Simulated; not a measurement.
A 6-atom cell of SrAgAs started from a crystallographic database was relaxed with 4 functionals, cell and atoms free, the symmetry of the start kept (meshes: PBE 6×6×4, r2SCAN 6×6×4, PBEsol 6×6×4, LDA 6×6×4). Calculated for a static, non-magnetic cell.

The LDA result:
```
Sr Ag As
1.0
     4.43672    0.00000    0.00000
    -2.21836    3.84232    0.00000
     0.00000    0.00000    8.14557
Sr Ag As
2 2 2
Direct
  0.00000 0.00000 0.00000
  0.00000 0.00000 0.50000
  0.33333 0.66667 0.75000
  0.66667 0.33333 0.25000
  0.33333 0.66667 0.25000
  0.66667 0.33333 0.75000
```

The symmetry is P6_3/mmc (No. 194, hexagonal); a = 4.437 Å, c = 8.146 Å in the conventional setting, 23.14 Å³ an atom. Sr is surrounded by 6 Ag at 3.27 Å and 6 As at 3.27 Å; Ag is surrounded by 3 As at 2.56 Å and 6 Sr at 3.27 Å; As is surrounded by 3 Ag at 2.56 Å and 6 Sr at 3.27 Å.

**Question.** Order the functionals by the relaxed volume, smallest first.
A. PBE
B. LDA
C. r2SCAN
D. PBEsol

**Answer.** B (23.14 Å³/atom), D (24.06 Å³/atom), C (24.90 Å³/atom), A (25.47 Å³/atom).

**Question.** What lattice does r2SCAN give?

**Answer.** a = 4.538 Å, c = 8.376 Å; the volume differs by +7.6 % from LDA's. Around Sr lie 6 Ag at 3.35 Å and 6 As at 3.35 Å; around Ag lie 3 As at 2.62 Å and 6 Sr at 3.35 Å; around As lie 3 Ag at 2.62 Å and 6 Sr at 3.35 Å.

**Question.** How does the cell change with PBE?

**Answer.** a = 4.569 Å, c = 8.455 Å; the volume differs by +10.1 % from LDA's. Sr is surrounded by 6 As at 3.38 Å and 6 Ag at 3.38 Å; Ag is surrounded by 3 As at 2.64 Å and 6 Sr at 3.38 Å; As is surrounded by 3 Ag at 2.64 Å and 6 Sr at 3.38 Å.

**Question.** Held at the r2SCAN cell, what mean stress do LDA and PBE find, and does its sign point to their own minimum?

**Answer.** Yes. LDA -4.09 GPa, and its relaxed volume is -7.1 % from r2SCAN's; PBE +1.18 GPa, and its relaxed volume is +2.3 % from r2SCAN's. Compression counts positive, so a positive stress asks for a larger cell.

Wall times with 6 atoms in the input: LDA single point, 11 s; PBE band structure, 11 s; PBE relaxation, 15 s; PBEsol relaxation, 24 s; r2SCAN relaxation, 25 s; LDA relaxation, 28 s. They ran on 2 threads of AMD EPYC 7R13 (Zen 3). Launch command: `dft run input.yaml --threads 2 --pin off --max-ram 29491MiB --backend cpu --events-out ev --progress --plain --runs-dir out`. This isn't a like-for-like benchmark. The hosts were shared with other jobs. The program was a development build.
